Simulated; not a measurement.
TiSe2 under changes of volume

One of the cells (21.671 Å³/atom); the others are scaled copies at fixed shape and fractional positions:

```
CELL_PARAMETERS angstrom
3.53600 0.00000 0.00000
-1.76800 3.06227 0.00000
0.00000 0.00000 6.00400
ATOMIC_POSITIONS crystal
Se 0.66667 0.33333 0.74480
Se 0.33333 0.66667 0.25520
Ti 0.00000 0.00000 0.00000
```

| Item | Value |
| --- | --- |
| Program | unnamed code |
| Functional | LDA |
| Potentials or basis | all-electron LAPW, scalar-relativistic |
| Cutoff | 248 eV (chosen from the basis error) |
| Basis error allowed | 0.002 eV/atom |
| k mesh | 9 × 9 × 5 |
| Occupations | fermi-dirac, width 0.05 eV |
| Spin | no spin polarisation |

| volume (Å³/atom) | energy over the lowest point (meV/atom) | pressure (GPa) | largest force (eV/Å) |
| --- | --- | --- | --- |
| 20.371 | 0.00 | 0.5 | 0.358 |
| 20.804 | 1.34 | -1.4 | 0.129 |
| 21.237 | 7.67 | -3.2 | 0.083 |
| 21.671 | 18.53 | -4.8 | 0.280 |
| 22.104 | ? | ? | ? |
| 22.538 | 51.95 | -7.4 | 0.635 |
| 22.971 | 73.70 | -8.6 | 0.793 |

What does the run at 22.104 Å³/atom give?

Energy over the lowest point 33.44 meV/atom; pressure -6.2 GPa; largest force 0.464 eV/Å.

Worked out: A Birch-Murnaghan fit of order 3 (a polynomial in V^(-2/3)) to the other rows has its minimum at 20.48 Å³/atom with B0 = V·E''(V) = 95 GPa and B' = 4.1 at fixed shape and positions, which overstates the stiffness. It gives 33.40 meV/atom at 22.104 Å³/atom, against the run's 33.44, and -dE/dV = -6.2 GPa, against -6.2.

Energies are extrapolated to zero smearing.

Run times: 7 timed runs behind this (LDA single point; inputs of 3 atoms) took 3.6 to 4 s of wall time each (median 3.8 s), on 2 threads of AMD EPYC 9R45 (Zen 5). Launch command: `dft run input.yaml --threads 2 --pin off --max-ram 6144MiB --backend cpu --events-out ev --progress --plain --runs-dir out`. The hosts were shared with other jobs. The program was a development build.
